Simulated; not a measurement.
Charge transition levels of the Ta on the W site in WS$_{2}$, term by term

The calculation used an electronic-structure code, DFT PBE, scalar-relativistic, plane waves, PAW. Run with 420 eV cutoff, 2×2×2 k-mesh, shifted by half a step, Gaussian smearing of 0.01 eV, collinear spin in charge 0 alone.

Host crystal, relaxed:

```
W S
1.0
     1.59387    0.92022    7.47445
    -1.59387    0.92022    7.47445
     0.00000   -1.84045    7.47445
W S
1 2
Cartesian
  0.0000 0.0000 0.0152
  0.0000 0.0000 9.0607
  0.0000 0.0000 5.9186
```

The Ta on the W site was set at (0.001, 0.001, 0.001) of the host cell, in a supercell of 48 sites (1052 Å³), relaxed at fixed cell in each charge q. The host's Kohn–Sham gap is 1.64 eV and its static dielectric constant 8.8 (mean). For each charge: the supercell's free energy over the neutral one with q electrons exchanged at the valence band top, F(q) − F(0) + qE_v; the image-charge term; and the term that aligns the potential far from the defect with the host's.

Spin-orbit coupling is left out, which matters for the bands and energies of heavy elements.

| q | F(q) − F(0) + qE_v (eV) | image charge (eV) | alignment (eV) |
| --- | --- | --- | --- |
| +1 | 0.179 | 0.266 | -0.113 |
| 0 | 0.000 | 0.000 | 0.000 |
| -1 | -0.098 | 0.266 | -0.023 |

Add the terms and find the levels between neighbouring charges, ε(q/q′) = [A(q′) − A(q)]/(q − q′), with and without the two corrections.

A(q): 0.331 eV for +1, 0.000 eV for 0, 0.144 eV for -1.
```tsv
level	corrected (eV over E_v)	uncorrected (eV)
(+1/0)	-0.33	-0.18
(0/-1)	0.14	-0.10
```

As a check, a point charge in a simple cubic cell of this volume has q²αe²/(2εL) = 0.228 q² eV (e² = 14.40 eV Å, α = 2.837, L = 10.17 Å); the shape of the real cell and the anisotropy of ε can change it somewhat. The term grows as q², so it pushes donor levels down and acceptor levels up.

Which of these charges is lowest with the Fermi level at the valence band top, at mid-gap and at the conduction band bottom?

The line A(q) + qE_F that lies lowest gives the charge: 0 at E_F = 0.00 eV, -1 at E_F = 0.82 eV, -1 at E_F = 1.64 eV. (+1/0) falls outside this Kohn–Sham gap, so the change of charge isn't reached within it; the real gap is usually wider and may hold a localised level, while a level that comes from a carrier in the host's bands only marks the band edge and moves with it. In charge +1 the extra carrier may sit in the host's bands, sampled away from their edge; a term of -0.33 eV would put the level beside it at that edge (it also undoes corrections that don't apply to a spread carrier) and isn't included above. Charges beyond those computed could lie lower near the band edges.

The neutral defect forms at -0.47 eV with atoms taken from and returned to the elements. What are the formation energies at those three Fermi levels, and what share of sites would hold the defect at 1200 K with E_F at mid-gap, if the host still stood at that temperature?

E_f = E_f(0) + A(q) + qE_F = -0.47, -1.14, -1.96 eV. With E_f this low the dilute formula fails: the defect would form in large numbers and pin the Fermi level, or these chemical potentials lie outside the host's range of stability. Both elements stand at their elemental potentials, a limit that the host or competing compounds often put out of reach. The small cell and the narrow Kohn–Sham gap leave errors of tenths of an eV or more.

Time and hardware: 7 of the runs behind this needed 3.5 s to 3.5 min of wall time each (median 25 s), on 1 to 10 threads of Intel Xeon Platinum 8259CL (Skylake/Cascade Lake) or Intel Xeon Platinum 8559C (Emerald Rapids), where recorded. For example: PBE single point, 14 s on 4 threads; PBE relaxation (3 runs), 47 s to 3.5 min each on 4 threads. Launch command of the longest: `dft run input.yaml --threads 4 --pin off --max-ram 6144MiB --backend cpu --events-out ev --progress --plain --runs-dir out`. The times give a sense of scale, and aren't a controlled comparison. Some machines were shared, so the times are rough. The program was a development build.
